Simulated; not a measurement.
# CdSe (F-43m): further runs

One crystal, CdSe, is run at these levels: PBE, PBEsol, wPBEh; tasks: single point.

All numbers are computed with an electronic-structure code; they aren't measurements. Logs are shortened: lines on timing, memory, paths and dates and some standing lists are left out, and cuts for length are marked.

## 1. The structure

Symmetry: F-43m, No. 216, cubic system. The conventional cell has a = 6.141 Å, b = 6.141 Å, c = 6.141 Å, α = 90.00°, β = 90.00°, γ = 90.00°. Cd (site symmetry -43m) has 4 Se at 2.66 Å as nearest neighbours. Se (site symmetry -43m) is surrounded by 4 Cd at 2.66 Å.

Measurements of this composition are mostly on another form, of space group No. 186.

## 2. Single point, PBE, spin-orbit coupling, no magnetisation

Input file run.py:

```python
import json

import ase.io
import numpy as np
import spglib
from ase.calculators.calculator import CalculationFailed, Calculator
from ase.stress import full_3x3_to_voigt_6_stress
from ase.units import GPa

import dft as az

class DftCalculator(Calculator):
    implemented_properties = ["energy", "free_energy", "forces", "stress", "magmom"]

    def calculate(self, atoms, properties, system_changes):
        super().calculate(atoms, properties, system_changes)
        structure = atoms.copy()
        structure.set_constraint()
        structure.set_momenta(None)
        structure.set_masses(None)
        outcome = (
            az.Crystal.from_ase(structure)
            .calculation()
            .basis(xc_grid=2)
            .kpoints(8, 8, 8)
            .functional("pbe")
            .pseudopotentials(kind="paw_fr")
            .spin("noncollinear", soc=True)
            .scf(tolerance=2e-10)
            .occupations(method="fixed")
            .forces()
            .stress()
            .run(threads=2)
        )
        if not outcome.report["converged"]:
            raise CalculationFailed("SCF not converged")
        report = outcome.report
        self.results = {
            "free_energy": report["lagrangian_ev"],
            "energy": report["lagrangian_ev"],
            "forces": np.array(report["forces_ev_ang"]),
            "stress": -GPa * full_3x3_to_voigt_6_stress(report["stress_gpa"]),
            "magmom": report["magnetization_mub"],
        }

np.set_printoptions(precision=5, suppress=True, linewidth=110)
atoms = ase.io.read("CdSe.cif")
cell, frac, numbers = spglib.find_primitive((atoms.cell[:], atoms.get_scaled_positions(), atoms.numbers), symprec=1e-5)
atoms = ase.Atoms(numbers, cell=cell, scaled_positions=frac, pbc=True)
atoms.calc = DftCalculator()
print(f"free energy {atoms.get_potential_energy():.6f} eV")
print("forces (eV/A)", atoms.get_forces(), sep="\n")
print("stress (GPa, Voigt, tension positive)", atoms.get_stress() / GPa, sep="\n")
print(f"moment {atoms.get_magnetic_moment():.4f} muB")
```

Input file CdSe.cif:

```cif
data_CdSe
_cell_length_a 6.14054240
_cell_length_b 6.14054240
_cell_length_c 6.14054240
_cell_angle_alpha 90.00000000
_cell_angle_beta 90.00000000
_cell_angle_gamma 90.00000000
_space_group_name_H-M_alt 'F-43m'
_space_group_name_Hall 'F -4 2 3'
_space_group_IT_number 216
loop_
_space_group_symop_operation_xyz
'x,y,z'
'y,-x,-z'
'-x,-y,z'
'-y,x,-z'
'x,-y,-z'
'y,x,z'
'-x,y,-z'
'-y,-x,z'
'z,x,y'
'-z,y,-x'
'z,-x,-y'
'-z,-y,x'
'-z,x,-y'
'z,y,x'
'-z,-x,y'
'z,-y,-x'
'y,z,x'
'-x,-z,y'
'-y,z,-x'
'x,-z,-y'
'-y,-z,x'
'x,z,y'
'y,-z,-x'
'-x,z,-y'
'x,y+1/2,z+1/2'
'y,-x+1/2,-z+1/2'
'-x,-y+1/2,z+1/2'
'-y,x+1/2,-z+1/2'
'x,-y+1/2,-z+1/2'
'y,x+1/2,z+1/2'
'-x,y+1/2,-z+1/2'
'-y,-x+1/2,z+1/2'
'z,x+1/2,y+1/2'
'-z,y+1/2,-x+1/2'
'z,-x+1/2,-y+1/2'
'-z,-y+1/2,x+1/2'
'-z,x+1/2,-y+1/2'
'z,y+1/2,x+1/2'
'-z,-x+1/2,y+1/2'
'z,-y+1/2,-x+1/2'
'y,z+1/2,x+1/2'
'-x,-z+1/2,y+1/2'
'-y,z+1/2,-x+1/2'
'x,-z+1/2,-y+1/2'
'-y,-z+1/2,x+1/2'
'x,z+1/2,y+1/2'
'y,-z+1/2,-x+1/2'
'-x,z+1/2,-y+1/2'
'x+1/2,y,z+1/2'
'y+1/2,-x,-z+1/2'
'-x+1/2,-y,z+1/2'
'-y+1/2,x,-z+1/2'
'x+1/2,-y,-z+1/2'
'y+1/2,x,z+1/2'
'-x+1/2,y,-z+1/2'
'-y+1/2,-x,z+1/2'
'z+1/2,x,y+1/2'
'-z+1/2,y,-x+1/2'
'z+1/2,-x,-y+1/2'
'-z+1/2,-y,x+1/2'
'-z+1/2,x,-y+1/2'
'z+1/2,y,x+1/2'
'-z+1/2,-x,y+1/2'
'z+1/2,-y,-x+1/2'
'y+1/2,z,x+1/2'
'-x+1/2,-z,y+1/2'
'-y+1/2,z,-x+1/2'
'x+1/2,-z,-y+1/2'
'-y+1/2,-z,x+1/2'
'x+1/2,z,y+1/2'
'y+1/2,-z,-x+1/2'
'-x+1/2,z,-y+1/2'
'x+1/2,y+1/2,z'
'y+1/2,-x+1/2,-z'
'-x+1/2,-y+1/2,z'
'-y+1/2,x+1/2,-z'
'x+1/2,-y+1/2,-z'
'y+1/2,x+1/2,z'
'-x+1/2,y+1/2,-z'
'-y+1/2,-x+1/2,z'
'z+1/2,x+1/2,y'
'-z+1/2,y+1/2,-x'
'z+1/2,-x+1/2,-y'
'-z+1/2,-y+1/2,x'
'-z+1/2,x+1/2,-y'
'z+1/2,y+1/2,x'
'-z+1/2,-x+1/2,y'
'z+1/2,-y+1/2,-x'
'y+1/2,z+1/2,x'
'-x+1/2,-z+1/2,y'
'-y+1/2,z+1/2,-x'
'x+1/2,-z+1/2,-y'
'-y+1/2,-z+1/2,x'
'x+1/2,z+1/2,y'
'y+1/2,-z+1/2,-x'
'-x+1/2,z+1/2,-y'
loop_
_atom_site_label
_atom_site_type_symbol
_atom_site_symmetry_multiplicity
_atom_site_Wyckoff_symbol
_atom_site_fract_x
_atom_site_fract_y
_atom_site_fract_z
_atom_site_occupancy
Cd1 Cd 4 a 0.0000000000 0.0000000000 0.0000000000 1
Se1 Se 4 d 0.2500000000 0.2500000000 0.7500000000 1
```

Potentials or basis: built-in PAW.

Started as:

```sh
python run.py
```

What it wrote:

```text
DeckWarning: basis.ecutwfc = 420 eV, auto-derived from the records' recommended cutoffs: set by Cd (normal level)
PlacementWarning: RAYON_NUM_THREADS=2 ignored (pool sized by the plan → 2); use plan(threads=…)
free energy -13727.643817 eV
forces (eV/A)
[[-0.  0.  0.]
 [ 0. -0. -0.]]
stress (GPa, Voigt, tension positive)
[-1.25064 -1.25064 -1.25064 -0.       0.       0.     ]
moment 0.0000 muB
```

engine_input.yaml:

```text
crystal:
  lattice:
    - [0.0, 3.0702712, 3.0702712]
    - [3.0702712, 0.0, 3.0702712]
    - [3.0702712, 3.0702712, 0.0]
  atoms:
    - { symbol: Cd, position: [0.0, 0.0, 0.0] }
    - { symbol: Se, position: [0.75, 0.75, 0.75] }
basis:
  xc_grid: 2
kpoints:
  mp_grid:
    grid: [8, 8, 8]
hamiltonian:
  xc: pbe
  pseudopotentials:
    kind: paw_fr
magnetization:
  noncollinear: true
  spin_orbit: true
scf:
  convergence:
    dr2_threshold: 2.0e-10
  occupations:
    method: fixed
output:
  forces: true
  stress: true
```

It took 15 s on 2 threads of Arm Neoverse N1, shared host; peak memory 0.66 GiB.

Results:

| Property | Result |
| --- | --- |
| Free energy | -13727.6438 eV |
| Pressure | 1.3 GPa |
| Band gap on the k mesh | 0.43 eV |

## 3. Single point, PBE, spin-orbit coupling, no magnetisation

Input file input.yaml:

```yaml
crystal:
  lattice:
    - [0.0, 3.0702712, 3.0702712]
    - [3.0702712, 0.0, 3.0702712]
    - [3.0702712, 3.0702712, 0.0]
  atoms:
    - { symbol: Cd, position: [0.0, 0.0, 0.0] }
    - { symbol: Se, position: [0.75, 0.75, 0.75] }
hamiltonian:
  xc: pbe
  pseudopotentials: { kind: paw_fr }
magnetization:
  noncollinear: true
  spin_orbit: true
kpoints:
  mp_grid: { grid: [8, 8, 8] }
scf:
  occupations: { method: fixed }
output:
  forces: true
  stress: true
  eigenvalues: true
  write_density: true
  write_potential: true
  elf: true
  volumetric_format: npy
```

Potentials or basis: built-in PAW.

Started as:

```sh
dft run input.yaml --threads 2 --pin off --max-ram 5120MiB --backend cpu --events-out ev --progress --plain --runs-dir out
```

What it wrote:

```text
Warning: RAYON_NUM_THREADS=2 ignored (pool sized by the plan → 2); use --threads N
Engine: dft, aarch64-unknown-linux-gnu
Pseudopotentials: kind: paw_fr
Pseudopotential: Cd, paw_fr, valence charge 20, recommended cutoff 420 eV (normal), Cd.paw#standard-fr
Pseudopotential: Se, paw_fr, valence charge 16, recommended cutoff 420 eV (normal), Se.paw#standard-fr
Functional definition: PBE
  parameter kappa = 0.804
  parameter beta = 0.06672455060314922
  exchange = pbe_x(kappa = kappa, mu = beta*pi^2/3)
  correlation = pbe_c(beta = beta)
non-collinear run that drives no moment, with spin-orbit: no starting moment large enough to seed its density (crystal.atoms[].spin), no starting occupations that ask for one, no magnetisation constraint and no magnetic field, so the semilocal B_xc is pinned to zero
Crystal: 2 atoms, lattice volume = 57.884 Å³
Basis set: ecut = 420 eV, 1139 PW (Γ), exchange–correlation on 60×60×60 points (8 copies of the dense FFT grid, shifted against one another)
Bands: 44, of which v1, the nominal top of the filled ones, is band 36 counted from 1 (35 counted from 0)
Symmetry: 24 space group operations + 24 with time reversal
Magnetic group: BNS 216.75 (UNI 1577), of the structure as read, at distance tolerance 3.9e-5 Å
k-points: 29 of 512 (time reversal used)
Projection manifold: j_resolved (fully-relativistic pseudo-atomic orbitals)
Non-local potential: Cd, projectors of the file, l = 0: 3, l = 1: 4, l = 2: 4, l = 3: 2
Non-local potential: Se, projectors of the file, l = 0: 2, l = 1: 4, l = 2: 6, l = 3: 2
PAW form: soft (Blöchl's): semilocal exchange-correlation on the pseudo side does not see the compensation charge
PAW one-centre angular grid: Cd, 590 points (default); XC on 64 Gauss nodes
PAW one-centre angular grid: Se, 590 points (default); XC on 96 Gauss nodes
Initial density: superposition of atomic densities (chi_scale 0.1, normalization cell, long waves kept (reshape's long-wave potential 0.00 eV rms))
Initial wavefunctions: pseudopotential atomic-orbital guess
Functional: x = pbe(κ = 0.804, μ = 0.2195149727645171), c = pbe(β = 0.06672455060314922)
SCF iter   1: F=—  HF=-13728.236663 eV  |F-HF|=—  |Δ(HF+E_count)|=         —  Δρ=5.25e-2  dr2=1.60e0  dr2_m=0.00e0 (ungated)  ethr=3.10e-3  |M|=0.00e0 ∫|m|=0.00e0 μB  |m|>n=0.0e0 m-floor=0.0e0 τ_xc=0.0e0  β_m=0.30  ⟨swp⟩=6.9  Hψ=5104  notcnv=0  defer=112
preconditioner: auto → none  [insulator: Δε(μ)=0.064 eV  Ē_g=13.081 eV  n_scr=14 (ndim 8)  ℏωp=20.7 eV  f_vac=0.182  ε∞_Penn≈3.5]
SCF iter   2: F=—  HF=-13727.707928 eV  |F-HF|=—  |Δ(HF+E_count)|=   5.29e-1  Δρ=2.13e-2  dr2=1.80e-1  dr2_m=0.00e0 (ungated)  ethr=3.10e-3  |M|=0.00e0 ∫|m|=0.00e0 μB  |m|>n=0.0e0 m-floor=0.0e0 τ_xc=0.0e0  β_m=0.36  ⟨swp⟩=2.7  Hψ=2149  notcnv=0  defer=111
SCF iter   3: F=—  HF=-13727.655187 eV  |F-HF|=—  |Δ(HF+E_count)|=   5.27e-2  Δρ=1.08e-2  dr2=3.79e-2  dr2_m=0.00e0 (ungated)  ethr=5.01e-4  |M|=0.00e0 ∫|m|=0.00e0 μB  |m|>n=0.0e0 m-floor=0.0e0 τ_xc=0.0e0  β_m=0.59  ⟨swp⟩=2.4  Hψ=1876  notcnv=0  defer=117
SCF iter   4: F=—  HF=-13727.644063 eV  |F-HF|=—  |Δ(HF+E_count)|=   1.11e-2  Δρ=8.13e-4  dr2=3.34e-4  dr2_m=0.00e0 (ungated)  ethr=1.05e-4  |M|=0.00e0 ∫|m|=0.00e0 μB  |m|>n=0.0e0 m-floor=0.0e0 τ_xc=0.0e0  β_m=0.53  ⟨swp⟩=2.0  Hψ=1975  notcnv=0  defer=113
SCF iter   5: F=—  HF=-13727.643791 eV  |F-HF|=—  |Δ(HF+E_count)|=   2.72e-4  Δρ=2.44e-4  dr2=1.17e-5  dr2_m=0.00e0 (ungated)  ethr=9.27e-7  |M|=0.00e0 ∫|m|=0.00e0 μB  |m|>n=0.0e0 m-floor=0.0e0 τ_xc=0.0e0  β_m=0.64  ⟨swp⟩=2.1  Hψ=2235  notcnv=0  defer=116
SCF iter   6: F=—  HF=-13727.643815 eV  |F-HF|=—  |Δ(HF+E_count)|=   2.41e-5  Δρ=5.74e-5  dr2=8.15e-7  dr2_m=0.00e0 (ungated)  ethr=3.26e-8  |M|=0.00e0 ∫|m|=0.00e0 μB  |m|>n=0.0e0 m-floor=0.0e0 τ_xc=0.0e0  β_m=0.75  ⟨swp⟩=2.0  Hψ=1915  notcnv=0  defer=116
SCF iter   7: F=-13727.643817 eV  HF=-13727.643817 eV  |F-HF|=2.66e-8  |Δ(HF+E_count)|=   1.57e-6  Δρ=1.08e-5  dr2=5.44e-8  dr2_m=0.00e0 (ungated)  ethr=2.78e-10  |M|=0.00e0 ∫|m|=0.00e0 μB  |m|>n=0.0e0 m-floor=0.0e0 τ_xc=0.0e0  ⟨swp⟩=16.1  Hψ=11448  notcnv=0
SCF 1 converged in 7 iterations: F = -13727.643817 eV  dr2 = 5.44e-8
SCF converged after 7 iterations
Magnetization: |M| = 0.0000 μB,  M = (+0.0000, +0.0000, +0.0000) μB
Absolute magnetization: 0.0000 μB (∫|m|)
  site 0: m = (+0.0000, +0.0000, +0.0000) μB, |m| = 0.0000 μB  (R = 1.10 Å)
  site 1: m = (+0.0000, +0.0000, +0.0000) μB, |m| = 0.0000 μB  (R = 1.10 Å)
Free energy (F): -13727.643817 eV
Harris-Foulkes:  -13727.643817 eV  (|F-HF|=2.66e-8)
Internal energy: -13727.643817 eV  (E = F + TS)
E sigma→0 (E₀):  -13727.643817 eV
Fermi energy:    7.191138 eV
--- Per-component energies (eV) ---
  E_band       = -902.883227
  E_kinetic    = 623.539554
  E_local      = -6440.627795  (includes V_loc(G=0)·N_el)
  E_nonlocal   = -563.865528
  E_hartree    = 3059.236418
  E_xc         = -280.924515
  E_vxc        = -319.761772  (∫ρ·V_xc dr)
  E_paw        = -5996.714989  (= ΣΔE_a)
  E_vpaw       = -320.656528  (= ΣTr[D̂ρ^β])
  E_aug_tail   = -0.000611  (compensation charges beyond the density's cutoff)
  E_ewald      = -4128.286351
  E_smearing   = -0.000000  (= −TS)
  E_closure    = 0.000000  (closes the sum)
  Σ components = -13727.643817   (vs F -13727.643817, Δ=0.00e0)
--- Forces (eV/Å), atoms counted from 1 ---
  atom   1  Cd    -0.00000000     0.00000000     0.00000000
  atom   2  Se     0.00000000     0.00000000     0.00000000
  max |Σ_I F_I| component: 1.18e-16 eV/Å
--- Stress (GPa, compression-positive) ---
        1.250570       0.000000      -0.000000
       -0.000000       1.250570       0.000000
       -0.000000       0.000000       1.250570
  P = ⅓ Tr σ = 1.2506 GPa (12.506 kbar)
--- Band table (eV; the first three rows and the last of 29) ---
  k-point 0: bands = ["-94.4740", "-94.4740", "-59.5905", "-59.5905", "-53.7724", "-53.7724", "-53.7724", "-53.7724", "-40.0501", "-40.0501", "-40.0501", "-40.0501", "-39.1579", "-39.1579", "-39.1559", "-39.1559", "-39.1559", "-39.1559", "-5.3618", "-5.3618", "-1.0506", "-1.0506", "-1.0506", "-1.0506", "-0.5229", "-0.5229", "-0.2510", "-0.2510", "-0.2510", "-0.2510", "6.8282", "6.8282", "7.1911", "7.1911", "7.1911", "7.1911", "7.6230", "7.6230", "12.7347", "12.7347", "13.1384", "13.1384", "13.1384", "13.1384"]
  k-point 1: bands = ["-94.4740", "-94.4740", "-59.5905", "-59.5905", "-53.7725", "-53.7725", "-53.7724", "-53.7724", "-40.0502", "-40.0501", "-40.0501", "-40.0501", "-39.1579", "-39.1579", "-39.1559", "-39.1559", "-39.1559", "-39.1559", "-5.3116", "-5.3116", "-1.0570", "-1.0320", "-1.0166", "-1.0166", "-0.4964", "-0.4964", "-0.2574", "-0.2505", "-0.2505", "-0.2250", "5.8708", "5.8708", "6.8394", "6.8394", "7.0630", "7.0812", "8.6208", "8.6208", "12.7212", "12.7212", "13.1267", "13.1267", "13.3328", "13.3338"]
  k-point 2: bands = ["-94.4740", "-94.4740", "-59.5905", "-59.5905", "-53.7725", "-53.7725", "-53.7725", "-53.7725", "-40.0502", "-40.0502", "-40.0502", "-40.0501", "-39.1578", "-39.1578", "-39.1559", "-39.1559", "-39.1559", "-39.1559", "-5.1891", "-5.1891", "-1.0495", "-1.0143", "-0.9182", "-0.9182", "-0.4343", "-0.4343", "-0.2376", "-0.2195", "-0.2195", "-0.1914", "4.4792", "4.4792", "6.5708", "6.5708", "6.7966", "6.8212", "9.3160", "9.3160", "12.9688", "12.9688", "13.3979", "13.3979", "13.6293", "13.6295"]
  k-point 28: bands = ["-94.4740", "-94.4740", "-59.5906", "-59.5906", "-53.7727", "-53.7726", "-53.7726", "-53.7726", "-40.0502", "-40.0502", "-40.0501", "-40.0501", "-39.1578", "-39.1578", "-39.1560", "-39.1559", "-39.1559", "-39.1559", "-4.9062", "-4.9039", "-0.9303", "-0.9122", "-0.8915", "-0.6225", "-0.3324", "-0.2839", "-0.2020", "-0.1726", "0.1102", "0.2304", "3.1597", "3.2825", "4.8328", "4.9889", "5.0091", "5.0212", "11.8854", "12.0659", "12.2776", "12.3129", "13.3727", "13.5868", "14.6463", "14.7043"]
```

rho_z.tsv:

```text
# z_ang	rho[e/angstrom^3]	m_x[e/angstrom^3]	m_y[e/angstrom^3]	m_z[e/angstrom^3]	m_norm[e/angstrom^3]
# format = dft-planar-average/11
# lattice	0.000000000	3.070271200	3.070271200
# lattice	3.070271200	0.000000000	3.070271200
# lattice	3.070271200	3.070271200	0.000000000
# sites	2
# site	48	0.000000000	0.000000000	0.000000000
# site	34	4.605406800	4.605406800	4.605406800
0.000000	1.378541e0	0.000000e0	0.000000e0	0.000000e0	0.000000e0
0.144734	1.281308e0	0.000000e0	0.000000e0	0.000000e0	0.000000e0
0.289468	1.074030e0	0.000000e0	0.000000e0	0.000000e0	0.000000e0
0.434202	8.128957e-1	0.000000e0	0.000000e0	0.000000e0	0.000000e0
0.578936	5.588399e-1	0.000000e0	0.000000e0	0.000000e0	0.000000e0
0.723670	3.550353e-1	0.000000e0	0.000000e0	0.000000e0	0.000000e0
[... 22 lines left out ...]
4.052551	1.212576e0	0.000000e0	0.000000e0	0.000000e0	0.000000e0
4.197285	1.344892e0	0.000000e0	0.000000e0	0.000000e0	0.000000e0
```

It took 20 s on 2 threads of Arm Neoverse N1, shared host; peak memory 0.53 GiB.

What came out:

```yaml
Free_energy: -13727.6438 eV
Pressure: 1.3 GPa
Band_gap_on_the_k_mesh: 0.43 eV, direct
```

[end of part 1 of 2]
